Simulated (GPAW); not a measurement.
ZrSe2:

```
CELL_PARAMETERS angstrom
3.79800 0.00000 0.00000
-1.89900 3.28916 0.00000
0.00000 0.00000 6.19200
ATOMIC_POSITIONS crystal
Zr 0.00000 0.00000 0.00000
Se 0.66667 0.33333 0.75000
Se 0.33333 0.66667 0.25000
```

- Program: GPAW 26.7.0
- Task: relaxation of cell and atoms
- Functional: PBEsol
- Dispersion: D3(BJ)
- Potentials or basis: PAW data sets generated in the run's folder for this functional
- Cutoff: 600 eV
- Basis: pw
- k mesh: 6 × 6 × 3
- Occupations: fermi-dirac, width 0.05 eV
- Spin: no spin polarisation

At the start: pressure -3.6 GPa; volume 25.78 Å³/atom.

Problem. How do energy, volume and symmetry change on relaxing?

Solution. Over 11 steps the energy falls by 42.6 meV/atom and the volume is 22.57 Å³/atom (-12.5 %); space group P-3m1 (No. 164, to 0.05 Å).

The path:
```tsv
step	energy change (eV)	largest force (eV/Å)	pressure (GPa)	volume (Å³)
1	0.0000	0.0676	-3.60	77.35
2	-0.0139	0.1422	-3.03	76.71
3	-0.0565	0.5500	0.50	72.89
4	-0.0646	0.5245	0.64	72.38
5	-0.1019	0.1000	0.08	69.33
6	-0.1039	0.0266	-0.18	69.10
7	-0.1086	0.0845	-0.62	68.76
8	-0.1167	0.2024	-1.00	68.21
9	-0.1233	0.2014	-0.94	67.86
10	-0.1270	0.0879	-0.42	67.74
11	-0.1277	0.0049	-0.04	67.71
```

Final structure:
```xyz
3
Lattice="3.6652 0.0000 0.0000 -1.8326 3.1742 0.0000 0.0000 0.0000 5.8201" Properties=species:S:1:pos:R:3 pbc="T T T"
Zr    0.0000    0.0000    0.0000
Se    1.8326    1.0581    4.2166
Se    0.0000    2.1161    1.6034
```

Caveat: the real-space grid changes only in steps as the cell moves; the volume moved by -12 % from the deposited cell, more than functionals usually miss.

Cost: the PBEsol+D3(BJ) cell relaxation behind this (3 atoms in its input) took 2.7 min on one thread of Arm Neoverse V2. The host was shared with other jobs, which can slow a run.
